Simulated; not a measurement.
Input for the program (plane-wave DFT, PAW):

```yaml
crystal:
  lattice:
    - [2.8331818009, 0.0, 0.0]
    - [0.0, 4.9158551306, 0.0]
    - [0.0, 0.0, 24.1639751896]
  atoms:
    - { symbol: Nb, position: [0.0, 0.8035064163, 0.310379395] }
    - { symbol: Rh, position: [0.5, 0.3119172464, 0.310379395] }
    - { symbol: Nb, position: [0.0, 0.1964935837, 0.4051896975] }
    - { symbol: Rh, position: [0.5, 0.6880827536, 0.4051896975] }
    - { symbol: Nb, position: [0.0, 0.8035064163, 0.5] }
    - { symbol: Rh, position: [0.5, 0.3119172464, 0.5] }
    - { symbol: Nb, position: [0.0, 0.1964935837, 0.5948103025] }
    - { symbol: Rh, position: [0.5, 0.6880827536, 0.5948103025] }
    - { symbol: Nb, position: [0.0, 0.8035064163, 0.689620605] }
    - { symbol: Rh, position: [0.5, 0.3119172464, 0.689620605] }
basis:
  ecutwfc: 420
kpoints:
  mp_grid: { grid: [12, 7, 1] }
hamiltonian:
  xc: pbe
scf:
  occupations: { method: gaussian, width: 0.1 }
output:
  forces: true
  stress: true
  eigenvalues: true
efield:
  axis: 3
  dipole_correction: true
```

It can be run as
```bash
dft run input.yaml --threads 1 --pin off --backend cpu --events-out ev --progress --plain --runs-dir out  # memory cap (--max-ram) not shown
```

The calculation used DFT PBE, scalar-relativistic, plane waves, PAW.

From the run's log, abridged:

```
Pseudopotentials: kind: paw
Pseudopotential: Nb, paw, valence charge 13, recommended cutoff 420 eV (normal)
Pseudopotential: Rh, paw, valence charge 17, recommended cutoff 420 eV (normal)
Functional definition: PBE
Crystal: 10 atoms, lattice volume = 336.544 Å³
Basis set: ecut = 420 eV, 6641 PW (Γ), exchange–correlation on 40×72×324 points (8 copies of the dense FFT grid, shifted against one another)
Bands: 90, of which v1, the nominal top of the filled ones, is band 75 counted from 1 (74 counted from 0)
Symmetry: 2 space group operations
k-points: 28 of 84 (time reversal used)
Initial density: superposition of atomic densities (neutral atoms: chi_scale 0, normalization atom), corrected by the library's trained network
Initial wavefunctions: pseudopotential atomic-orbital guess
Functional: x = pbe(κ = 0.804, μ = 0.21951497), c = pbe(β = 0.06672455)
SCF iter   1: F=—  HF=-54776.161072 eV  |F-HF|=—  |Δ(HF+E_count)|=         —  Δρ=8.31e-3  dr2=2.38e0  ethr=1.77e-3  p=0.000 e·Å  D=3.07e-13 V/Å  ΔV_dip= 0.00 eV  dr2_dipole=1.20e-7  V_vac-E_F(+/−)=4.68/4.68 eV  ⟨swp⟩=7.9  Hψ=11419  notcnv=0
efield: sawtooth ramp at fractional position 0.9500 (placed from the atoms, in the widest stretch of the axis that holds none; the zero of the levels goes with the place), width 0.1000; the density the first Hamiltonian is built on has a dipole p = 0.000 e·Å; the dipole correction subtracts the counter field D = 3.07e-13 V/Å, which shifts the + side's vacuum level by  0.00 eV against the − side's; the planar-averaged density in the ramp window peaks in size at 1.6e-5 e/Å³
SCF iter   2: F=—  HF=-54776.104975 eV  |F-HF|=—  |Δ(HF+E_count)|=   5.61e-2  Δρ=4.26e-3  dr2=7.19e-2  ethr=1.58e-3  p=0.000 e·Å  D=2.35e-5 V/Å  ΔV_dip= 0.00 eV  dr2_dipole=1.39e-10  V_vac-E_F(+/−)=4.46/4.46 eV  ⟨swp⟩=1.5  Hψ=2935  notcnv=0  defer=9
SCF iter   3: F=—  HF=-54776.102210 eV  |F-HF|=—  |Δ(HF+E_count)|=   2.76e-3  Δρ=2.11e-3  dr2=3.31e-2  ethr=4.79e-5  p=0.000 e·Å  D=7.82e-6 V/Å  ΔV_dip= 0.00 eV  dr2_dipole=3.26e-10  V_vac-E_F(+/−)=4.48/4.48 eV  ⟨swp⟩=2.4  Hψ=4231  notcnv=0  defer=124
SCF iter   4: F=—  HF=-54776.100200 eV  |F-HF|=—  |Δ(HF+E_count)|=   2.01e-3  Δρ=4.44e-4  dr2=3.12e-3  ethr=2.21e-5  p=0.000 e·Å  D=5.57e-6 V/Å  ΔV_dip= 0.00 eV  dr2_dipole=3.34e-9  V_vac-E_F(+/−)=4.47/4.47 eV  ⟨swp⟩=2.0  Hψ=3045  notcnv=0  defer=124
SCF iter   5: F=—  HF=-54776.100087 eV  |F-HF|=—  |Δ(HF+E_count)|=   1.13e-4  Δρ=1.75e-4  dr2=2.61e-4  ethr=2.08e-6  p=0.000 e·Å  D=3.34e-6 V/Å  ΔV_dip= 0.00 eV  dr2_dipole=7.05e-10  V_vac-E_F(+/−)=4.46/4.46 eV  ⟨swp⟩=2.0  Hψ=3342  notcnv=0  defer=124
SCF iter   6: F=—  HF=-54776.100092 eV  |F-HF|=—  |Δ(HF+E_count)|=   4.73e-6  Δρ=5.81e-5  dr2=2.08e-5  ethr=1.74e-7  p=0.000 e·Å  D=1.35e-6 V/Å  ΔV_dip= 0.00 eV  dr2_dipole=2.36e-11  V_vac-E_F(+/−)=4.46/4.46 eV  ⟨swp⟩=2.0  Hψ=3312  notcnv=0  defer=124
SCF iter   7: F=—  HF=-54776.100466 eV  |F-HF|=—  |Δ(HF+E_count)|=   3.73e-4  Δρ=1.77e-5  dr2=1.53e-6  ethr=1.39e-8  p=0.000 e·Å  D=5.43e-7 V/Å  ΔV_dip= 0.00 eV  dr2_dipole=5.78e-12  V_vac-E_F(+/−)=4.46/4.46 eV  ⟨swp⟩=2.0  Hψ=3450  notcnv=0  defer=20
SCF iter   8: F=—  HF=-54776.100467 eV  |F-HF|=—  |Δ(HF+E_count)|=   1.66e-6  Δρ=5.58e-6  dr2=1.76e-7  ethr=1.02e-9  p=0.000 e·Å  D=1.51e-7 V/Å  ΔV_dip= 0.00 eV  dr2_dipole=1.20e-12  V_vac-E_F(+/−)=4.46/4.46 eV  ⟨swp⟩=2.0  Hψ=3430  notcnv=0  defer=17
SCF iter   9: F=-54776.100467 eV  HF=-54776.100467 eV  |F-HF|=1.06e-9  |Δ(HF+E_count)|=   1.61e-7  Δρ=2.28e-6  dr2=3.22e-8  ethr=6.67e-11  p=0.000 e·Å  D=4.18e-8 V/Å  ΔV_dip= 0.00 eV  dr2_dipole=9.67e-13  V_vac-E_F(+/−)=4.46/4.46 eV  ⟨swp⟩=12.3  Hψ=10871  notcnv=0
SCF 1 converged in 9 iterations: F = -54776.100467 eV  dr2 = 3.22e-8
SCF converged after 9 iterations
Free energy (F): -54776.100467 eV
Harris-Foulkes:  -54776.100467 eV  (|F-HF|=1.06e-9)
Internal energy: -54776.029703 eV  (E = F + TS)
E sigma→0 (E₀):  -54776.065085 eV
Entropy (-TS):   -0.070765 eV (-7.076 meV/atom)
Fermi energy:    7.161286 eV
Dipole field:    D = -0.000001 V/Å  (p = -0.000002 e·Å, saw-weighted, corrected)
Work function:   Φ+ = 4.4624 eV   Φ− = 4.4624 eV
Levels:          The Fermi level and band energies are counted from a zero that moves with the ramp; work functions are not
--- Per-component energies (eV) ---
  E_band       = -2760.630442
  E_kinetic    = 4828.657849
  E_local      = -179050.745535  (includes V_loc(G=0)·N_el)
  E_nonlocal   = 2370.734239
  E_hartree    = 86717.723465
  E_xc         = -1982.512945
  E_vxc        = -2450.954818  (∫ρ·V_xc dr)
  E_paw        = -33301.083289  (= ΣΔE_a)
  E_vpaw       = -1893.822857  (= ΣTr[D̂ρ^β])
  E_aug_tail   = 0.004400  (compensation charges beyond the density's cutoff)
  E_efield     = 0.000000  (sawtooth field / dipole correction)
  E_vefield    = 0.000000  (∫n·V_field dr)
  E_ewald      = 65641.192113
  E_smearing   = -0.070765  (= −TS)
--- Forces (eV/Å), atoms counted from 1 ---
  atom   1  Nb     0.00000000    -0.05157688     0.56601393
  atom   2  Rh     0.00000000    -0.14330633     0.33659616
  atom   3  Nb     0.00000000     0.02195053    -0.37557431
  atom   4  Rh     0.00000000     0.08933523    -0.46351373
  atom   5  Nb     0.00000000     0.19447641     0.00000079
  atom   6  Rh     0.00000000    -0.02728523     0.00000046
  atom   7  Nb     0.00000000     0.02195024     0.37557445
  atom   8  Rh     0.00000000     0.08933471     0.46351350
  atom   9  Nb     0.00000000    -0.05157628    -0.56601472
  atom  10  Rh     0.00000000    -0.14330649    -0.33659635
--- Stress (GPa, compression-positive) ---
       -2.451346       0.000000       0.000000
        0.000000      -3.990476       0.000000
        0.000000       0.000000      -2.107325
  P = ⅓ Tr σ = -2.8497 GPa (-28.497 kbar)
--- Band table (eV; the first three rows and the last of 28) ---
  k-point 0: bands = ["-71.4024", "-71.4022", "-71.3220", "-70.9478", "-70.9478", "-48.0020", "-48.0020", "-47.8604", "-47.8560", "-47.7647", "-39.3545", "-39.3457", "-39.2823", "-39.2766", "-39.2214", "-39.2065", "-39.1695", "-39.1691", "-39.0828", "-38.9390", "-38.9389", "-38.8007", "-38.8007", "-38.6792", "-38.6791", "-24.2400", "-24.2377", "-24.0889", "-24.0882", "-24.0732", "-24.0450", "-23.8702", "-23.8629", "-23.7548", "-23.7423", "-23.4000", "-23.4000", "-23.3629", "-23.3606", "-23.2774", "0.4536", "1.2607", "2.0230", "2.1420", "2.1930", "2.2928", "2.3310", "2.3721", "2.6103", "2.9187", "3.1203", "3.3918", "3.7134", "4.3157", "4.7895", "4.8106", "4.9327", "5.0012", "5.0919", "5.1156" ...
  k-point 1: bands = ["-71.4024", "-71.4022", "-71.3220", "-70.9477", "-70.9477", "-48.0022", "-48.0022", "-47.8606", "-47.8563", "-47.7651", "-39.3541", "-39.3454", "-39.2814", "-39.2754", "-39.2214", "-39.2056", "-39.1695", "-39.1691", "-39.0828", "-38.9379", "-38.9379", "-38.8006", "-38.8006", "-38.6791", "-38.6791", "-24.2423", "-24.2398", "-24.0992", "-24.0934", "-24.0701", "-24.0464", "-23.8743", "-23.8632", "-23.7542", "-23.7410", "-23.4004", "-23.4003", "-23.3632", "-23.3610", "-23.2778", "0.6261", "1.4254", "2.1296", "2.2366", "2.2950", "2.3849", "2.4480", "2.5089", "2.7008", "2.9575", "3.1791", "3.4517", "3.7463", "4.3008", "4.7619", "4.7812", "4.9638", "5.0530", "5.0873", "5.1672" ...
  k-point 2: bands = ["-71.4024", "-71.4022", "-71.3220", "-70.9477", "-70.9477", "-48.0027", "-48.0027", "-47.8611", "-47.8570", "-47.7659", "-39.3533", "-39.3447", "-39.2794", "-39.2728", "-39.2215", "-39.2037", "-39.1694", "-39.1691", "-39.0828", "-38.9357", "-38.9357", "-38.8005", "-38.8005", "-38.6791", "-38.6791", "-24.2475", "-24.2452", "-24.1132", "-24.1064", "-24.0724", "-24.0476", "-23.8848", "-23.8625", "-23.7520", "-23.7387", "-23.4011", "-23.4010", "-23.3639", "-23.3617", "-23.2786", "1.1036", "1.8647", "2.2911", "2.4702", "2.5379", "2.6497", "2.7986", "2.8323", "2.9907", "3.0679", "3.3254", "3.6034", "3.8363", "4.2332", "4.5836", "4.6295", "4.9403", "5.0010", "5.0440", "5.2788" ...
  k-point 27: bands = ["-71.3831", "-71.3829", "-71.3028", "-70.9286", "-70.9286", "-47.8885", "-47.8884", "-47.7444", "-47.7395", "-47.6497", "-39.4009", "-39.3992", "-39.3292", "-39.3262", "-39.3135", "-39.2593", "-39.2512", "-39.1981", "-39.1827", "-38.9145", "-38.9145", "-38.9083", "-38.9083", "-38.7789", "-38.7789", "-24.3671", "-24.3622", "-24.3301", "-24.3213", "-24.2471", "-24.1279", "-24.1272", "-23.9874", "-23.9872", "-23.9571", "-23.9165", "-23.7737", "-23.7597", "-23.6395", "-23.6383", "2.2131", "2.2173", "2.2593", "2.2757", "2.4130", "2.4437", "2.7139", "2.7197", "2.9915", "3.0565", "3.3099", "3.3627", "3.4909", "3.6496", "3.6798", "3.8499", "4.1133", "4.1298", "4.5571", "4.5806 ...
```

The calculation finished and met its thresholds.

Wall times: PBE single point (10 atoms), 53 s; PBE cell relaxation (4 atoms), 75 s. They ran on one thread (processor not recorded). Each time covers all that its run computed. The program was a development build.
